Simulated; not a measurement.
The system is GaAs.

```
As Ga
1.0
    -2.47805    2.63170    1.48483
     2.47805   -2.63170    1.48483
     2.47805    2.63170   -1.48483
As Ga
1 1
Direct
  0.95242 0.95242 0.00000
  0.60206 0.10206 0.50000
```

Measurements of this composition are mostly on another form, of space group No. 216.

| Property | Result |
| --- | --- |
| Program | unnamed code |
| Task | relaxation of cell and atoms |
| Functional | revPBE |
| Dispersion | D4 |
| Potentials or basis | built-in PAW |
| Cutoff | 420 eV (not typed: the program's choice for these potentials) |
| k mesh | 10 × 10 × 10 |
| Occupations | fermi-dirac, width 0.05 eV |
| Spin | no spin polarisation |

At the start: volume 19.37 Å³/atom.

Question: Where does the relaxation end?

Answer: It ends after 8 steps and the volume is 17.94 Å³/atom (-7.4 %); space group I-4m2 (No. 119, to 0.05 Å).

The path:
```tsv
step	energy change (eV)	largest force (eV/Å)	volume (Å³)
1	0.0000	0.0158	38.73
2	-0.0445	0.0204	34.89
3	-0.0530	0.0435	35.94
4	-0.0585	0.0575	36.05
5	-0.0616	0.0510	35.97
6	-0.0649	0.0040	35.87
7	-0.0650	0.0004	35.88
8	-0.0643	0.0003	35.88
```

Final structure:
```
CELL_PARAMETERS angstrom
-2.52229 2.52352 1.40926
2.52229 -2.52352 1.40926
2.52229 2.52352 -1.40926
ATOMIC_POSITIONS crystal
As 0.90274 0.90274 0.00000
Ga 0.65174 0.15174 0.50000
```

Caveat: the plane-wave basis is chosen anew once the cell has moved, so the energies of steps on either side of that aren't comparable; pairwise dispersion overbinds metals, which lowers pressure and volume; the PAW data sets come from PBE, with cores solved anew for the run's functional, which leaves a small shift of forces and pressure.

Cost: the revPBE+D4 cell relaxation behind this (2 atoms in its input) needed 57 s of wall time on 2 threads of Intel Xeon Platinum 8488C (Sapphire Rapids), with a peak memory of 0.51 GiB. The command was `dft run input.yaml --threads 2 --pin off --max-ram 5632MiB --backend cpu --events-out ev --progress --plain --runs-dir out`. The host was shared, so the time is rough. The program was a development build.
